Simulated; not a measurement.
## MgF2: equation of state with PBE

The system is MgF2.

```
Mg F
1.0
     3.24485    0.00000    0.00000
     0.00000    1.41536    3.49563
     0.00000   -1.41536    3.49563
Mg F
1 2
Cartesian
  1.6224 0.0000 6.9012
  1.6224 0.0000 4.8947
  0.0000 0.0000 3.0605
```

The cell comes from a database or a generator and needn't be the stable form of this composition.

* Program: an electronic-structure code
* Task: equation of state
* Functional: PBE
* Potentials or basis: built-in PAW
* Cutoff: 420 eV
* Density cutoff: 1680 eV
* k mesh: 8 × 10 × 10
* Occupations: fermi-dirac, width 0.05 eV
* Spin: no spin polarisation

```
Equilibrium volume                        : 10.72 Å³/atom
Bulk modulus at fixed shape and positions : 99 GPa
Pressure derivative of the bulk modulus   : 4.3
```

Energy against volume, from the lowest point:
| volume (Å³/atom) | energy (meV/atom) |
| --- | --- |
| 10.061 | 14.07 |
| 10.275 | 6.18 |
| 10.489 | 1.63 |
| 10.703 | 0.00 |
| 10.917 | 1.05 |
| 11.131 | 4.53 |
| 11.345 | 10.14 |

All runs of the series together: 28 s on 2 threads of Arm Neoverse V1 (shared host).

Caveat: the cell was scaled at fixed shape and fractional positions, which overstates the stiffness of a crystal with free parameters, most of all of layers and chains.
